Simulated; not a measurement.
## Debugging a calculation of Al$_{2}$O$_{3}$

Intended: Al$_{2}$O$_{3}$, PBE, plane waves and PAW. The input:

```yaml
crystal:
  lattice:
    - [2.3988000139, 1.3849478338, 4.4627087]
    - [-2.3988000139, 1.3849478338, 4.4627087]
    - [0.0, -2.7698956675, 4.4627087]
  atoms:
    - { symbol: Al, position: [0.0, 0.0, 0.0] }
    - { symbol: Al, position: [0.5, 0.5, 0.5] }
    - { symbol: Al, position: [0.69319815, 0.69319815, 0.69319815], spin: 2.0 }
    - { symbol: Al, position: [0.30680185, 0.30680185, 0.30680185] }
    - { symbol: O, position: [0.39603771, 0.10797252, 0.72036147] }
    - { symbol: O, position: [0.89202748, 0.27963853, 0.60396229] }
    - { symbol: O, position: [0.27963853, 0.60396229, 0.89202748] }
    - { symbol: O, position: [0.72036147, 0.39603771, 0.10797252] }
    - { symbol: O, position: [0.10797252, 0.72036147, 0.39603771] }
    - { symbol: O, position: [0.60396229, 0.89202748, 0.27963853] }
basis:
  ecutwfc: 420
kpoints:
  mp_grid: { grid: [6, 6, 6] }
hamiltonian:
  xc: pbe
scf:
  occupations: { method: gaussian, width: 0.02 }
output:
  forces: true
  stress: true
  eigenvalues: true
  populations: true
magnetization:
  spin_polarized: false
```

Command:

```bash
dft run input.yaml --threads 2 --pin off --max-ram 5120MiB --backend cpu --events-out ev --progress --plain --runs-dir out
```

The program printed:

```text
Error: inconsistent input (magnetization.spin_polarized): false but per-atom `spin:`, `per_species`, `initial_magnetization`, `magnetic_field`, or `spin_locking` is set
```

Question: Which fault does the input hold?
A. No empty bands beside a smearing
B. A smearing wider than the gap allows
C. A key that the program doesn't know
D. Starting moments without spin polarisation
E. Lattice vectors in bohr read as angstrom

Answer: D. Moments need two spin channels. The cure is the moments removed, as this run is meant to be without spin (a magnetic crystal would need spin polarisation switched on instead).

Mended input, as a difference:

```diff
 crystal:
   atoms:
-    - { symbol: Al, position: [0.69319815, 0.69319815, 0.69319815], spin: 2.0 }
+    - { symbol: Al, position: [0.69319815, 0.69319815, 0.69319815] }
-magnetization:
-  spin_polarized: false
```

The mended run converges, with a pressure of 8.02 GPa, a gap on the mesh of 6.07 eV.

Time of the mended run: 7.8 s on 2 threads of Intel(R) Xeon(R) Processor @ 2.50GHz (Skylake/Cascade Lake), on a shared host, peak memory 0.43 GiB.

This form isn't the usual stable structure of the compound.